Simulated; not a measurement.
All numbers below come from DFT PBE, scalar-relativistic, plane waves, PAW. All cells share a 420 eV cutoff and Γ-centred k meshes spaced about 0.3 Å⁻¹ or finer (0.25 for metals, 2π included). Collinear spin where magnetic atoms keep a moment.

Temperature and zero-point effects are left out.

Compare these two cells of ZrCoF6, each relaxed at this level.

1. (ferromagnetic moments up to 2.5 μB)

Space group R-3m:H (No. 166). a = 6.469 Å, b = 6.469 Å, c = 7.199 Å, α = 90.00°, β = 90.00°, γ = 120.00°
```tsv
atom	site	symmetry	x	y	z
Zr	3b	-3m	0.0000	0.0000	0.5000
Co	3a	-3m	0.0000	0.0000	0.0000
F	18h	.m	0.2022	0.4043	0.4834
```

2. (ferromagnetic moments up to 2.6 μB)

Space group Fm-3m (No. 225). a = 8.131 Å, b = 8.131 Å, c = 8.131 Å, α = 90.00°, β = 90.00°, γ = 90.00°
| atom | site | symmetry | x | y | z |
| --- | --- | --- | --- | --- | --- |
| Zr | 4b | m-3m | 0.5000 | 0.0000 | 0.0000 |
| Co | 4a | m-3m | 0.0000 | 0.0000 | 0.0000 |
| F | 24e | 4m.m | 0.2510 | 0.0000 | 0.0000 |

**Question.** Which form is favoured at zero pressure, and by what margin per atom?

**Answer.** Cell 2 is lower, by 0.58 eV/atom. Cell 1 has space group R-3m (No. 166), 10.9 Å³/atom and no gap on its mesh; cell 2 has space group Fm-3m (No. 225), 16.8 Å³/atom and no gap. Counting F atoms around Co and Zr (those within 1.25 times the shortest such distance or 1.15 times the sum of covalent radii, 1.27 where that leaves under three; a plus sign parts nearer from farther groups), cell 1 has Zr 6+6, Co 6 and cell 2 has Zr 6, Co 6. The lower one is the more open, so pressure narrows the difference. In cell 1, around Zr lie 6 F at 2.27 Å and 6 F at 2.71 Å; around Co lie 6 F at 1.98 Å; around F lie 1 Co at 1.98 Å, 1 Zr at 2.27 Å, 3 F at 2.28–2.30 Å, 2 F at 2.55 Å and 1 Zr at 2.71 Å. In cell 2, around Zr lie 6 F at 2.02 Å; Co is surrounded by 6 F at 2.04 Å; F has 1 Zr at 2.02 Å and 1 Co at 2.04 Å. Both come from trial cells of a structure search. Cell 2 has the structure into which a cell as deposited in COD relaxes.

No Hubbard U is applied to the open shell of Co. The magnetic state reached may not be the lowest. In such compounds a missing gap is often an artefact of a semilocal functional without U, since the open shell pins the Fermi level. Cells relaxed within their symmetry can be saddle points. Some candidate types were left out of the draw beforehand, so a known form may be missing.

Run times: 4 of the runs behind this (PBE cell relaxation; inputs of 8 atoms) took 45 s to 2.9 min of wall time each, on one thread of Intel Xeon 6975P-C (Granite Rapids). Launch command: `dft run input.yaml --threads 1 --pin off --max-ram 2560MiB --backend cpu --events-out ev --progress --plain --runs-dir out`. The hosts were shared, so the times are rough. The program was a development build.
